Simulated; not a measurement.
# BaBiClO2: trial inputs, part 2 of 2

The task: vary one input for BaBiClO2 at random, run each variation, and where one fails, undo its changes one group at a time.

DFT PBE, scalar-relativistic, plane waves, PAW for the reference; the trials change it, as their inputs show.

These settings were drawn at random to show what each does; none of the numbers is a converged property of the crystal.

The input of step 2, to which the differences refer:

```yaml
crystal:
  lattice:
    - [-2.048262, 2.048262, 6.904244]
    - [2.048262, -2.048262, 6.904244]
    - [2.048262, 2.048262, -6.904244]
  atoms:
    - { symbol: Ba, position: [0.862346, 0.862346, 0.0] }
    - { symbol: Bi, position: [0.172994, 0.172994, 0.0] }
    - { symbol: Cl, position: [0.481167, 0.481167, 0.0] }
    - { symbol: O, position: [0.741746, 0.241746, 0.5] }
    - { symbol: O, position: [0.241746, 0.741746, 0.5] }
basis:
  ecutwfc: 420
kpoints:
  mp_grid: { grid: [6, 6, 6] }
hamiltonian:
  xc: pbe
scf:
  occupations: { method: gaussian, width: 0.1 }
output:
  forces: true
  stress: true
  eigenvalues: true
```

### 8 Trial 5

Edit input.yaml of step 2 so:

```diff
@@ -2,5 +2,5 @@
   lattice:
-    - [-2.048262, 2.048262, 6.904244]
-    - [2.048262, -2.048262, 6.904244]
-    - [2.048262, 2.048262, -6.904244]
+    - [-1.9643025011, 1.9643025011, 6.6212348602]
+    - [1.9643025011, -1.9643025011, 6.6212348602]
+    - [1.9643025011, 1.9643025011, -6.6212348602]
   atoms:
@@ -12,3 +12,3 @@
 basis:
-  ecutwfc: 420
+  ecutwfc: -300
 kpoints:
@@ -16,5 +16,6 @@
 hamiltonian:
-  xc: pbe
+  xc: rpbe
 scf:
   occupations: { method: gaussian, width: 0.1 }
+  max_iter: 2
 output:
```

Command:

```
dft run input.yaml --threads 1 --pin off --max-ram 1331MiB --backend cpu --events-out ev --progress --plain --runs-dir out
```

Output:

```text
Error: invalid value for `basis.ecutwfc`: must be finite and > 0; got -300 eV
```

Run time: 0.7 s. Hardware: 1 thread, shared host; peak memory 0.09 GiB.

The program refuses the input.

### 9 Trial 5, with the wavefunction cutoff set back

Edit input.yaml of step 8 so:

```diff
@@ -12,3 +12,3 @@
 basis:
-  ecutwfc: -300
+  ecutwfc: 420
 kpoints:
```

Command:

```
dft run input.yaml --threads 1 --pin off --max-ram 1331MiB --backend cpu --events-out ev --progress --plain --runs-dir out
```

Output:

```text
Warning: RAYON_NUM_THREADS=1 ignored (pool sized by the plan → 1); use --threads N
basis.fft_grid_basis auto: the FFT boxes are laid along the combinations [[1, 0, 1], [0, 1, 1], [0, 0, 1]] of the cell's own vectors, 3.929, 3.929 and 7.180 Å long. The dense box has 27×27×48 points. Along the cell's own vectors, as sized, it would have 48×48×48, 3.16 times as many. Of the 8 symmetry operations that the crystal satisfies within crystal.symmetry.tolerance (time reversal apart; of a slab, those that keep its plane) the dense box along the cell's own vectors carries 8, and the one as laid loses 6 of those. basis.fft_grid_basis: typed keeps the cell's own vectors: state it where this run's energies or levels are differenced outside the engine with another run's, or held beside a run that keeps those vectors.
Engine: dft, x86_64-unknown-linux-gnu
Pseudopotentials: kind: paw
Pseudopotential: Ba, paw, valence charge 10, recommended cutoff 420 eV (normal), Ba.paw
Pseudopotential: Bi, paw, valence charge 15, recommended cutoff 420 eV (normal), Bi.paw
Pseudopotential: Cl, paw, valence charge 7, recommended cutoff 420 eV (normal), Cl.paw
Pseudopotential: O, paw, valence charge 6, recommended cutoff 420 eV (normal), O.paw
Functional definition: RPBE
  parameter kappa = 0.804
  parameter beta = 0.06672455060314922
  exchange = rpbe_x(kappa = kappa, mu = beta*pi^2/3)
  correlation = pbe_c(beta = beta)
Crystal: 5 atoms, lattice volume = 102.192 Å³
Basis set: ecut = 420 eV, 1979 PW (Γ), FFT grids on a1+a3, a2+a3, a3, exchange–correlation on 54×54×96 points (8 copies of the dense FFT grid, shifted against one another)
Bands: 27, of which v1, the nominal top of the filled ones, is band 22 counted from 1 (21 counted from 0)
Symmetry: 8 space group operations
Space group: I4mm (ITA 107), of the structure as read, at distance tolerance 4.7e-5 Å
k-points: 30 of 216 (time reversal used)
Non-local potential: Ba, projectors of the file, l = 0: 3, l = 1: 2, l = 2: 2, l = 3: 2
Non-local potential: Bi, projectors of the file, l = 0: 2, l = 1: 2, l = 2: 2, l = 3: 2
Non-local potential: Cl, projectors of the file, l = 0: 2, l = 1: 2, l = 2: 2
Non-local potential: O, projectors of the file, l = 0: 2, l = 1: 2, l = 2: 1
PAW form: soft (Blöchl's): semilocal exchange-correlation on the pseudo side does not see the compensation charge
PAW frozen core: Ba, regenerated for the run's functional, and the local potential with it (the file was generated under x = pbe(κ = 0.804, μ = 0.2195149727645171), c = pbe(β = 0.06672455060314922))
PAW frozen core: Bi, regenerated for the run's functional, and the local potential with it (the file was generated under x = pbe(κ = 0.804, μ = 0.2195149727645171), c = pbe(β = 0.06672455060314922))
PAW frozen core: Cl, regenerated for the run's functional, and the local potential with it (the file was generated under x = pbe(κ = 0.804, μ = 0.2195149727645171), c = pbe(β = 0.06672455060314922))
PAW frozen core: O, regenerated for the run's functional, and the local potential with it (the file was generated under x = pbe(κ = 0.804, μ = 0.2195149727645171), c = pbe(β = 0.06672455060314922))
PAW one-centre angular grid: Ba, 194 points (default); XC on 64 Gauss nodes
PAW one-centre angular grid: Bi, 590 points (default); XC on 64 Gauss nodes
PAW one-centre angular grid: Cl, 110 points (default); XC on 64 Gauss nodes
PAW one-centre angular grid: O, 110 points (default); XC on 64 Gauss nodes
Initial density: superposition of atomic densities (neutral atoms: chi_scale 0, normalization atom), corrected by the library's trained network
Initial wavefunctions: pseudopotential atomic-orbital guess
Functional: x = rpbe, c = pbe(β = 0.06672455060314922)
SCF iter   1: F=—  HF=-20597.101439 eV  |F-HF|=—  |Δ(HF+E_count)|=         —  Δρ=4.08e-3  dr2=1.90e-2  ethr=1.77e-3  ⟨swp⟩=5.1  Hψ=10148  notcnv=0
preconditioner: auto → Resta (q_TF=auto, 2.371 Å⁻¹)  ε∞=3.3  [insulator: Δε(μ)=2.310 eV  Ē_g=15.867 eV  σ=0.100 eV  W_gap=1.00  n_scr=24 (ndim 8)  ℏωp=23.8 eV  f_vac=0.014  D(μ)=0.00/eV (n_scr^D=0)  ε∞_Penn≈3.3]
SCF iter   2: F=—  HF=-20597.099062 eV  |F-HF|=—  |Δ(HF+E_count)|=   2.38e-3  Δρ=2.14e-3  dr2=3.04e-3  ethr=4.31e-5  ⟨swp⟩=4.3  Hψ=5055  notcnv=0
Error: did not converge after 2 iterations: dr2 = 3.04e-3 (threshold 1.00e-7), under the density mixer `msr1`, which `scf.mixing.algorithm: auto` chose by the deck's other keys (type `scf.mixing.algorithm: msr1` to keep it); raise `scf.max_iter`, which need not help a stalled SCF, or adjust the mixing (`scf.mixing`) or, under a smearing, its width (`scf.occupations.width`, in either direction: another width is another result); this SCF holds its density and magnetisation to the symmetry operations that it keeps, and cannot end on a state that breaks one of them: if the state sought breaks one, re-run with `crystal.symmetry.detect: false`, without `crystal.symmetry.time_reversal: true`, on a non-collinear deck whose state breaks time reversal, with `crystal.symmetry.time_reversal: false` beside it (there exact exchange or a DFT+U term alone can polarise the run; a magnetic state wants starting moments), where the deck allows it (that run may end on another state, and need not converge either); this run sums exchange and correlation on more points than the dense box has (`basis.xc_grid`), where a deck that converges on the dense box may not converge: try another level (where the key is left out runs that use forces, runs that use the stress, dielectric runs by a finite field, finite-displacement phonons, runs of phonons.displacement_patterns under a GGA or a meta-GGA, phonons by method: dfpt, dielectric runs by the response, runs on support functions, runs on PAW files under a meta-GGA or a hybrid on one, runs at kind: all_electron or under a hybrid on a GGA, runs under a text's formulas of a gradient, and runs on PAW files that evaluate rPW86 or Becke's exchange or LYP's correlation can take a finer level, which can go by the root key accuracy; a number is taken as typed), or, where it is served, `1`, the dense box, on which forces and the stress change with where the atoms sit on the grid; a lower level also moves a field's Born charges, by the response (dielectric, § Limitations, in the input reference) or by a finite field; under a meta-GGA, try another mixer (`scf.mixing.algorithm: anderson` or `broyden`); mind that the stability of the state on which such a run converges can go unchecked at the default of `scf.lower_state_search`; see `basis.xc_grid`, Limitations — the other mixer that `auto` picks from is left to try (`scf.mixing.algorithm: broyden`); it can need more iterations, either can converge an SCF that the other leaves open, and the two can end on different states; the input reference at `scf.mixing.algorithm` says more, and from which start to try it
```

It took 13 s on 1 thread of an x86-64 CPU, shared host; peak memory 0.36 GiB.

The run stops unconverged after 2 SCF iterations.

### 10 Trial 5, with the SCF limits set back

Edit input.yaml of step 9 so:

```diff
@@ -19,3 +19,3 @@
   occupations: { method: gaussian, width: 0.1 }
-  max_iter: 2
+  max_iter: 62
 output:
```

Command:

```
dft run input.yaml --threads 1 --pin off --max-ram 1331MiB --backend cpu --events-out ev --progress --plain --runs-dir out
```

Output, cut to the lines that bear on the results:

```text
Warning: RAYON_NUM_THREADS=1 ignored (pool sized by the plan → 1); use --threads N
[...]
Pseudopotentials: kind: paw
Pseudopotential: Ba, paw, valence charge 10, recommended cutoff 420 eV (normal), Ba.paw
Pseudopotential: Bi, paw, valence charge 15, recommended cutoff 420 eV (normal), Bi.paw
Pseudopotential: Cl, paw, valence charge 7, recommended cutoff 420 eV (normal), Cl.paw
Pseudopotential: O, paw, valence charge 6, recommended cutoff 420 eV (normal), O.paw
Functional definition: RPBE
[...]
Crystal: 5 atoms, lattice volume = 102.192 Å³
Basis set: ecut = 420 eV, 1979 PW (Γ), FFT grids on a1+a3, a2+a3, a3, exchange–correlation on 54×54×96 points (8 copies of the dense FFT grid, shifted against one another)
Bands: 27, of which v1, the nominal top of the filled ones, is band 22 counted from 1 (21 counted from 0)
Symmetry: 8 space group operations
[...]
SCF iter   1: F=—  HF=-20597.100903 eV  |F-HF|=—  |Δ(HF+E_count)|=         —  Δρ=4.25e-3  dr2=2.04e-2  ethr=1.77e-3  ⟨swp⟩=7.4  Hψ=4364  notcnv=0
[...]
SCF iter   7: F=-20597.099394 eV  HF=-20597.099393 eV  |F-HF|=5.74e-8  |Δ(HF+E_count)|=   1.32e-6  Δρ=4.90e-6  dr2=3.05e-8  ethr=2.27e-10  ⟨swp⟩=7.6  Hψ=4511  notcnv=0
[...]
SCF converged after 7 iterations
Free energy (F): -20597.099394 eV
[...]
E sigma→0 (E₀):  -20597.099394 eV
Fermi energy:    8.868772 eV
[...]
--- Forces (eV/Å), atoms counted from 1 ---
  atom   1  Ba    -0.00000000    -0.00000000     1.04213699
  atom   2  Bi    -0.00000000    -0.00000000    -2.08437223
  atom   3  Cl    -0.00000000    -0.00000000     0.31356596
  atom   4  O      0.00000000     0.00000000     0.36433843
  atom   5  O      0.00000000    -0.00000000     0.36433843
[...]
--- Stress (GPa, compression-positive) ---
       13.312543       0.000000      -0.000000
        0.000000      13.312543       0.000000
       -0.000000       0.000000       9.829079
  P = ⅓ Tr σ = 12.1514 GPa (121.514 kbar)
--- Band table (eV; the first three rows and the last of 30) ---
[... band rows left out ...]
[...]
```

It took 17 s on 1 thread of an x86-64 CPU, shared host; peak memory 0.39 GiB.

The run converges in 7 SCF iterations on 30 irreducible k-points: pressure 12.15 GPa, largest force 2.084 eV/Å, gap between the k-points 2.27 eV. Forces of this functional on these PAW sets can be off by 10 %.

### 11 Results

What follows sums up all 2 parts.

| trial | keys drawn | first outcome | set back | last run, energy against the reference (per atom) | its CPU time |
| --- | --- | --- | --- | --- | --- |
| 1 | the wavefunction cutoff, the SCF limits, the occupations, the density cutoff, the spin settings, the functional | converged | none | n/a | 9.9 s |
| 2 | the k-points, the occupations, the density cutoff | converged | none | -19.2 meV | 3.6 s |
| 3 | the Hubbard term, the structure, the k-points, the outputs asked | converged | none | n/a | 4.1 s |
| 4 | the band count, the k-points, the occupations, the functional | refused | the band count | n/a | 4 s |
| 5 | the structure, the wavefunction cutoff, the SCF limits, the functional | refused | the wavefunction cutoff, the SCF limits | n/a | 17 s |

Of the 5 drawn inputs in this table 3 converged at once. Energies (at zero smearing) are compared only where functional, U, dispersion, potentials, charge, fields and number of atoms are the reference's. These settings were drawn at random to show what each does; none of the numbers is a converged property of the crystal.
